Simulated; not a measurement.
# SnClF: a single-point run

The task is a single-point run on SnClF. The structure is shown as the input types it.

Program: an electronic-structure code. Level of theory: density functional or hybrid calculation with the settings of its input, plane waves (as first typed). These are calculated values, not measurements.

### 1 The starting structure

It takes space group P4/nmm (No. 129, tetragonal). Conventional cell: a = 3.988 Å, b = 3.988 Å, c = 7.269 Å, α = 90.00°, β = 90.00°, γ = 90.00°. Around Sn (site symmetry 4mm) lie 4 F at 2.47 Å and 5 Cl at 3.01 to 3.29 Å. Cl (site symmetry 4mm) is surrounded by 5 Sn at 3.01 to 3.29 Å. F (site symmetry -4m2) has 4 Sn at 2.47 Å as nearest neighbours.

Structure file:

```cif
data_structure
_symmetry_space_group_name_H-M 'P4/nmm:1'
_symmetry_Int_Tables_number 129
_cell_length_a 3.9880
_cell_length_b 3.9880
_cell_length_c 7.2692
_cell_angle_alpha 90.000
_cell_angle_beta 90.000
_cell_angle_gamma 90.000
_cell_volume 115.61
loop_
_atom_site_label
_atom_site_type_symbol
_atom_site_symmetry_multiplicity
_atom_site_Wyckoff_symbol
_atom_site_fract_x
_atom_site_fract_y
_atom_site_fract_z
_atom_site_occupancy
Sn1 Sn 2 c 0.00000 0.50000 0.79854 1
Cl1 Cl 2 c 0.50000 0.00000 0.65435 1
F1 F 2 a 0.50000 0.50000 0.00000 1
```

### 2 The run

The input, input.yaml:

```yaml
crystal:
  lattice:
    - [3.9880353574, 0.0, 0.0]
    - [0.0, 3.9880353574, 0.0]
    - [0.0, 0.0, 7.2691811083]
  atoms:
    - { symbol: Sn, position: [0.0, 0.5, 0.7985400274] }
    - { symbol: Sn, position: [0.5, 0.0, 0.2014599726] }
    - { symbol: Cl, position: [0.5, 0.0, 0.6543536226] }
    - { symbol: Cl, position: [0.0, 0.5, 0.3456463774] }
    - { symbol: F, position: [0.5, 0.5, 0.0] }
    - { symbol: F, position: [0.0, 0.0, 0.0] }
kpoints:
  mp_grid: { grid: [4, 4, 4] }
hamiltonian:
  xc: pbe
scf:
  occupations: { method: fixed }
  n_extra_bands: 5
  max_iter: 56
output:
  forces: true
  stress: true
  eigenvalues: true
basis:
  ecutrho_ratio: 1
```

Run with:

```console
$ dft run input.yaml --threads 4 --pin off --max-ram 4608MiB --backend cpu --events-out ev --progress --plain --runs-dir out
```

What happens when this is run?

This run ends as converged, with warnings (cutoff below recommended). Its log warns: «basis.ecutrho_ratio = 1 (ecutrho = 420 eV) is below the records' recommended 1680 eV»

The suspect setting: basis.ecutrho_ratio is 1. The grid or cutoff for the density and potential is too coarse for the wavefunction basis: a density holds Fourier components up to twice the waves' wavevector.

Run again and compare: delete basis.ecutrho_ratio (the default then holds).

Of two timed runs behind this (inputs of 6 atoms), the shorter took 2.1 s of wall time and the longer 2.7 s, on 4 threads of Arm Neoverse N1. Of these: PBE single point, 2.7 s. The hosts were shared with other jobs. The program was a development build.
